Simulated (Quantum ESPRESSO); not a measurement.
# ZrC (Fm-3m) in Quantum ESPRESSO: further runs, part 3 of 4

Quantum ESPRESSO 7.5. The steps go on from the part before.

## 4. Phonons, LDA

The input, pw.in:

```
&CONTROL
  calculation = 'scf'
  prefix = 'pwscf'
  outdir = './tmp'
  pseudo_dir = './pseudo'
  tprnfor = .true.
  tstress = .true.
  disk_io = 'low'
/
&SYSTEM
  ibrav = 0
  nat = 2
  ntyp = 2
  ecutwfc = 36
  ecutrho = 216
  nbnd = 14
  occupations = 'smearing'
  smearing = 'gaussian'
  degauss = 0.01469973
/
&ELECTRONS
  conv_thr = 4d-10
  electron_maxstep = 120
  mixing_beta = 0.5
/
ATOMIC_SPECIES
Zr    91.2240 Zr.LDA_PW-JTH.UPF
C     12.0110 C.LDA_PW-JTH.UPF
CELL_PARAMETERS angstrom
   0.0000000000    2.3650000000    2.3650000000
   2.3650000000    0.0000000000    2.3650000000
   2.3650000000    2.3650000000    0.0000000000
ATOMIC_POSITIONS crystal
Zr     0.5000000000    0.5000000000    0.5000000000
C      0.0000000000    0.0000000000    0.0000000000
K_POINTS automatic
10 10 10 0 0 0
```

The input, relax.in:

```
&CONTROL
  calculation = 'vc-relax'
  prefix = 'pwscf'
  outdir = './tmp'
  pseudo_dir = './pseudo'
  tprnfor = .true.
  tstress = .true.
  disk_io = 'low'
  nstep = 40
  forc_conv_thr = 0.0001
  etot_conv_thr = 1d-06
/
&SYSTEM
  ibrav = 0
  nat = 2
  ntyp = 2
  ecutwfc = 36
  ecutrho = 216
  nbnd = 14
  occupations = 'smearing'
  smearing = 'gaussian'
  degauss = 0.01469973
/
&ELECTRONS
  conv_thr = 4d-10
  electron_maxstep = 120
  mixing_beta = 0.5
/
&IONS
  ion_dynamics = 'bfgs'
/
&CELL
  cell_dynamics = 'bfgs'
  press = 0
  press_conv_thr = 0.2
/
ATOMIC_SPECIES
Zr    91.2240 Zr.LDA_PW-JTH.UPF
C     12.0110 C.LDA_PW-JTH.UPF
CELL_PARAMETERS angstrom
   0.0000000000    2.3650000000    2.3650000000
   2.3650000000    0.0000000000    2.3650000000
   2.3650000000    2.3650000000    0.0000000000
ATOMIC_POSITIONS crystal
Zr     0.5000000000    0.5000000000    0.5000000000
C      0.0000000000    0.0000000000    0.0000000000
K_POINTS automatic
10 10 10 0 0 0
```

The input, scf2.in:

```
&CONTROL
  calculation = 'scf'
  prefix = 'pwscf'
  outdir = './tmp'
  pseudo_dir = './pseudo'
  tprnfor = .true.
  tstress = .true.
  disk_io = 'low'
/
&SYSTEM
  ibrav = 0
  nat = 2
  ntyp = 2
  ecutwfc = 36
  ecutrho = 216
  nbnd = 14
  occupations = 'smearing'
  smearing = 'gaussian'
  degauss = 0.01469973
/
&ELECTRONS
  conv_thr = 1d-13
  electron_maxstep = 120
  mixing_beta = 0.5
  startingpot = 'file'
  startingwfc = 'file'
/
ATOMIC_SPECIES
Zr    91.2240 Zr.LDA_PW-JTH.UPF
C     12.0110 C.LDA_PW-JTH.UPF
CELL_PARAMETERS angstrom
   0.0000000000    2.3204193752    2.3204193752
   2.3204193752    0.0000000000    2.3204193752
   2.3204193752    2.3204193752    0.0000000000
ATOMIC_POSITIONS crystal
Zr     0.5000000000    0.5000000000    0.5000000000
C      0.0000000000    0.0000000000    0.0000000000
K_POINTS automatic
10 10 10 0 0 0
```

The input, ph.in:

```
phonons of ZrC
&INPUTPH
  prefix = 'pwscf'
  outdir = './tmp'
  tr2_ph = 1d-16
  fildyn = 'dyn'
  niter_ph = 60
  alpha_mix(1) = 0.4
/
0.0000000000 0.0000000000 0.0000000000
```

The input, dynmat.in:

```
&INPUT
  fildyn = 'dyn'
  asr = 'crystal'
  filout = 'dynmat.disp'
  fileig = 'dynmat.eig'
/
```

Potentials or basis: JTH 2.0 LDA.

Run with:

```
$ OMP_NUM_THREADS=1 pw.x -in pw.in > pw.out
$ OMP_NUM_THREADS=1 pw.x -in relax.in > relax.out
$ OMP_NUM_THREADS=1 pw.x -in scf2.in > scf2.out
$ OMP_NUM_THREADS=1 ph.x -in ph.in > ph.out
$ OMP_NUM_THREADS=1 dynmat.x -in dynmat.in > dynmat.out
```

pw.out:

```text
This program is part of the open-source Quantum ESPRESSO suite
     for quantum simulation of materials; please cite
         "P. Giannozzi et al., J. Phys.:Condens. Matter 21 395502 (2009);
         "P. Giannozzi et al., J. Phys.:Condens. Matter 29 465901 (2017);
         "P. Giannozzi et al., J. Chem. Phys. 152 154105 (2020);
     in publications or presentations arising from this work. More details at

     file Zr.LDA_PW-JTH.UPF: wavefunction(s)  5S 5P 4D 0D renormalized
     file C.LDA_PW-JTH.UPF: wavefunction(s)  0S 2P 0P renormalized
     Message from routine setup:
     using ibrav=0 with symmetry is DISCOURAGED, use correct ibrav instead

     G-vector sticks info
     --------------------
     sticks:   dense  smooth     PW     G-vecs:    dense   smooth      PW
     Sum         595     397    127                 9577     5161     965

     Using Slab Decomposition

     bravais-lattice index     =            0
     lattice parameter (alat)  =       6.3204  a.u.
     unit-cell volume          =     178.5336 (a.u.)^3
     number of atoms/cell      =            2
     number of atomic types    =            2
     number of electrons       =        16.00
     number of Kohn-Sham states=           14
     kinetic-energy cutoff     =      36.0000  Ry
     charge density cutoff     =     216.0000  Ry
     scf convergence threshold =      4.0E-10
     mixing beta               =       0.5000
     number of iterations used =            8  plain     mixing
     Exchange-correlation= SLA PW NOGX NOGC
                           (   1   4   0   0   0   0   0)

     celldm(1)=   6.320406  celldm(2)=   0.000000  celldm(3)=   0.000000
     celldm(4)=   0.000000  celldm(5)=   0.000000  celldm(6)=   0.000000

     crystal axes: (cart. coord. in units of alat)
               a(1) = (   0.000000   0.707107   0.707107 )
               a(2) = (   0.707107   0.000000   0.707107 )
               a(3) = (   0.707107   0.707107   0.000000 )

     reciprocal axes: (cart. coord. in units 2 pi/alat)
               b(1) = ( -0.707107  0.707107  0.707107 )
               b(2) = (  0.707107 -0.707107  0.707107 )
               b(3) = (  0.707107  0.707107 -0.707107 )

     PseudoPot. # 1 for Zr read from file:
     Zr.LDA_PW-JTH.UPF
     Pseudo is Projector augmented-wave + core cor, Zval = 12.0
     Generated using ATOMPAW code
     Shape of augmentation charge: BESSEL
     Using radial grid of 1072 points,  6 beta functions with:
                l(1) =   0
                l(2) =   0
                l(3) =   1
                l(4) =   1
                l(5) =   2
                l(6) =   2
     Q(r) pseudized with 0 coefficients

     PseudoPot. # 2 for C  read from file:
     C.LDA_PW-JTH.UPF
     Pseudo is Projector augmented-wave + core cor, Zval =  4.0
     Generated using ATOMPAW code
     Shape of augmentation charge: SINC**2
     Using radial grid of  920 points,  4 beta functions with:
                l(1) =   0
                l(2) =   0
                l(3) =   1
                l(4) =   1
     Q(r) pseudized with 0 coefficients

     atomic species   valence    mass     pseudopotential
     Zr               12.00    91.22400     Zr( 1.00)
     C                 4.00    12.01100     C ( 1.00)

     48 Sym. Ops., with inversion, found

   Cartesian axes

     site n.     atom                  positions (alat units)
         1        Zr     tau(   1) = (   0.7071068   0.7071068   0.7071068  )
         2        C      tau(   2) = (   0.0000000   0.0000000   0.0000000  )

     number of k points=    47  Gaussian smearing, width (Ry)=  0.0147
                       cart. coord. in units 2pi/alat
        k(    1) = (   0.0000000   0.0000000   0.0000000), wk =   0.0020000
        k(    2) = (   0.0707107   0.0707107  -0.0707107), wk =   0.0160000
        k(    3) = (   0.1414214   0.1414214  -0.1414214), wk =   0.0160000
        k(    4) = (   0.2121320   0.2121320  -0.2121320), wk =   0.0160000
        k(    5) = (   0.2828427   0.2828427  -0.2828427), wk =   0.0160000
        k(    6) = (  -0.3535534  -0.3535534   0.3535534), wk =   0.0080000
[... 39 lines left out ...]
        k(   46) = (  -0.0707107  -0.3535534   0.6363961), wk =   0.0480000
        k(   47) = (  -0.7071068   0.2828427   0.0000000), wk =   0.0240000

     Dense  grid:     9577 G-vectors     FFT dimensions: (  30,  30,  30)

     Smooth grid:     5161 G-vectors     FFT dimensions: (  25,  25,  25)

     Check: negative core charge=   -0.000065

     Initial potential from superposition of free atoms

     starting charge      15.9966, renormalised to      16.0000
     Starting wfcs are   26 randomized atomic wfcs

     Self-consistent Calculation

     iteration #  1     ecut=    36.00 Ry     beta= 0.50
     Davidson diagonalization with overlap
     ethr =  1.00E-02,  avg # of iterations =  2.3

     total energy              =    -316.81207862 Ry
     estimated scf accuracy    <       1.05815772 Ry

     iteration #  2     ecut=    36.00 Ry     beta= 0.50
     Davidson diagonalization with overlap
     ethr =  6.61E-03,  avg # of iterations =  2.0

     total energy              =    -317.12012191 Ry
     estimated scf accuracy    <       0.71046484 Ry

     iteration #  3     ecut=    36.00 Ry     beta= 0.50
     Davidson diagonalization with overlap
     ethr =  4.44E-03,  avg # of iterations =  1.3
[... 43 lines left out ...]
     total energy              =    -317.23351840 Ry
     estimated scf accuracy    <       0.00000002 Ry

     iteration # 10     ecut=    36.00 Ry     beta= 0.50
     Davidson diagonalization with overlap
     ethr =  1.52E-10,  avg # of iterations =  3.2

     total energy              =    -317.23351841 Ry
     estimated scf accuracy    <          1.3E-09 Ry

     iteration # 11     ecut=    36.00 Ry     beta= 0.50
     Davidson diagonalization with overlap
     ethr =  7.94E-12,  avg # of iterations =  2.1

     End of self-consistent calculation

          k = 0.0000 0.0000 0.0000 (   645 PWs)   bands (ev):

   -33.8851 -11.6553 -11.6553 -11.6553   3.0407  15.0847  15.0847  15.0847
    15.1825  15.1825  15.1825  16.8934  16.8934  21.2979

          k = 0.0707 0.0707-0.0707 (   646 PWs)   bands (ev):

   -33.8761 -11.7379 -11.6627 -11.6627   3.2625  13.7830  14.0818  14.0818
    15.5534  15.5534  16.0021  17.9832  17.9832  21.7568

          k = 0.1414 0.1414-0.1414 (   646 PWs)   bands (ev):

   -33.8526 -11.9480 -11.6819 -11.6819   3.8738  12.2206  12.9151  12.9151
    16.1897  16.1897  16.5637  19.8204  19.8204  22.6962

          k = 0.2121 0.2121-0.2121 (   640 PWs)   bands (ev):

   -33.8234 -12.1967 -11.7055 -11.7055   4.7345  10.7231  12.0182  12.0182
    17.1122  17.1122  17.2512  21.7153  21.7153  23.0079
[... 118 lines left out ...]
   -33.7715 -12.2935 -11.8996 -11.8996   4.3614  11.5203  12.5960  14.0568
    14.0568  18.3174  19.6490  19.6490  21.9142  24.8438

          k =-0.0707-0.6364 0.6364 (   658 PWs)   bands (ev):

   -33.7624 -12.3195 -11.9521 -11.9069   4.3949  11.8558  12.2295  13.7499
    14.3877  19.0484  19.5686  19.6214  22.0180  24.5675

          k = 0.0000-0.5657 0.5657 (   648 PWs)   bands (ev):

   -33.7604 -12.2729 -12.0534 -11.8801   4.6642  11.5386  11.9374  12.9935
    15.0786  19.1487  19.5012  20.5311  21.6973  25.3852

          k =-0.7071 0.0000 0.0000 (   636 PWs)   bands (ev):

   -33.7594 -12.3505 -11.9250 -11.9250   4.2498  12.0931  12.4040  14.2017
    14.2017  18.5023  19.6492  19.6492  21.9806  24.1996

          k = 0.2828 0.1414 0.0000 (   643 PWs)   bands (ev):

   -33.8339 -12.0156 -11.7810 -11.7059   4.2414  11.2345  12.8093  12.8710
    15.2753  17.5919  17.7880  18.7581  21.1102  23.9413

          k = 0.3536 0.2121-0.0707 (   644 PWs)   bands (ev):

   -33.8084 -12.1860 -11.8402 -11.7306   4.8566  10.4784  11.9948  12.3461
    15.9060  18.0925  18.6682  19.9473  22.3339  24.2977

          k =-0.2828-0.4243 0.5657 (   651 PWs)   bands (ev):

   -33.7876 -12.3268 -11.8696 -11.7616   5.4096   9.8581  11.5929  11.8926
    16.7601  18.5138  19.0464  21.4026  22.6466  24.2857

          k =-0.2121-0.3536 0.4950 (   658 PWs)   bands (ev):

   -33.7796 -12.3805 -11.8768 -11.7765   5.6433   9.5974  11.5698  11.6359
    17.6083  18.1092  19.1683  22.0531  23.1532  23.7468
[... 28 lines left out ...]
   -33.7702 -12.2786 -11.9400 -11.8929   4.5809  11.3746  12.2146  13.0621
    14.8990  19.0801  19.5698  19.6200  22.1511  25.0828

          k =-0.0707-0.4950 0.6364 (   657 PWs)   bands (ev):

   -33.7622 -12.2610 -12.0325 -11.8988   4.7584  11.4508  11.9056  12.5302
    15.6193  18.8242  19.5907  20.4206  21.8593  25.6018

          k =-0.0000-0.4243 0.5657 (   659 PWs)   bands (ev):

   -33.7633 -12.1719 -12.1557 -11.8616   5.0404  10.8688  11.8266  12.1642
    16.5607  18.1309  19.4676  21.1834  21.8402  26.6331

          k =-0.7071 0.1414 0.0000 (   658 PWs)   bands (ev):

   -33.7593 -12.3111 -11.9669 -11.9321   4.4596  12.0075  12.1162  13.1028
    14.9579  19.3001  19.4552  19.6523  21.8770  24.8952

          k =-0.1414-0.4243 0.7071 (   656 PWs)   bands (ev):

   -33.7671 -12.2332 -12.0447 -11.8751   5.0048  10.9182  11.8738  12.0767
    16.4904  18.2630  19.5449  20.4318  22.3422  25.8020

          k =-0.0707-0.3536 0.6364 (   656 PWs)   bands (ev):

   -33.7622 -12.1957 -12.1036 -11.9015   5.0222  11.0384  11.8087  12.0295
    17.3217  17.3508  19.5906  21.2951  21.3804  26.5568

          k =-0.7071 0.2828 0.0000 (   662 PWs)   bands (ev):

   -33.7592 -12.2067 -12.0753 -11.9436   4.8512  11.7590  11.8518  11.8578
    16.4998  18.1501  19.6576  20.6096  21.4046  26.8112

     the Fermi energy is    14.1501 ev

!    total energy              =    -317.23351841 Ry
     total all-electron energy =      -317.233518 Ry
     estimated scf accuracy    <          2.0E-10 Ry
     smearing contrib. (-TS)   =      -0.00050742 Ry
     internal energy E=F+TS    =    -317.23301099 Ry

     The total energy is F=E-TS. E is the sum of the following terms:
     one-electron contribution =      -5.69625518 Ry
     hartree contribution      =      14.05997493 Ry
     xc contribution           =     -18.43999485 Ry
     ewald contribution        =     -93.77426168 Ry
     one-center paw contrib.   =    -213.38247422 Ry

     convergence has been achieved in  11 iterations

     Forces acting on atoms (cartesian axes, Ry/au):

     atom    1 type  1   force =    -0.00000000   -0.00000000    0.00000000
     atom    2 type  2   force =     0.00000000    0.00000000   -0.00000000

     Total force =     0.000000     Total SCF correction =     0.000000

     Computing stress (Cartesian axis) and pressure

          total   stress  (Ry/bohr**3)                   (kbar)     P=     -125.16
  -0.00085082   0.00000000   0.00000000         -125.16        0.00        0.00
   0.00000000  -0.00085082  -0.00000000            0.00     -125.16       -0.00
   0.00000000  -0.00000000  -0.00085082            0.00       -0.00     -125.16

=------------------------------------------------------------------------------=
   JOB DONE.
=------------------------------------------------------------------------------=
```

It took 95 s on 1 thread of Intel Xeon Platinum 8488C (Sapphire Rapids), shared host; peak memory 0.07 GiB.

Results:

```yaml
Free_energy: -4316.2416 eV
Band_gap_on_the_k_mesh: none (metal or under the smearing width)
Highest_phonon_frequency_at_Γ: 452 cm⁻¹
```

Levels at points of the mesh, in eV from the Fermi level:
| k point | band 6 | band 7 | band 8 | band 9 | band 10 | band 11 |
| --- | --- | --- | --- | --- | --- | --- |
| (0.00, 0.00, 0.00) | 0.95 | 0.95 | 0.95 | 1.05 | 1.05 | 1.05 |
| (0.00, 0.00, -0.50) | -5.47 | -3.07 | -3.07 | 4.67 | 4.67 | 5.53 |
| (0.00, -0.50, -0.50) | -1.96 | -1.93 | 0.11 | 0.11 | 4.66 | 5.91 |

Phonon frequencies in cm⁻¹ (negative: imaginary):
| q point | frequencies |
| --- | --- |
| (0.000, 0.000, 0.000) | -5 -5 -5 452 452 452 |

Optical modes at Γ, degenerate ones joined:
| cm⁻¹ | components | symmetry | active in |
| --- | --- | --- | --- |
| 453 | 3 | T1u | IR |

Caveat: the cutoff is too short for stress, so the log's stress isn't used; the cutoff is low for these files, which shifts pressure and relaxed volume.

(Continued in part 4 of 4.)
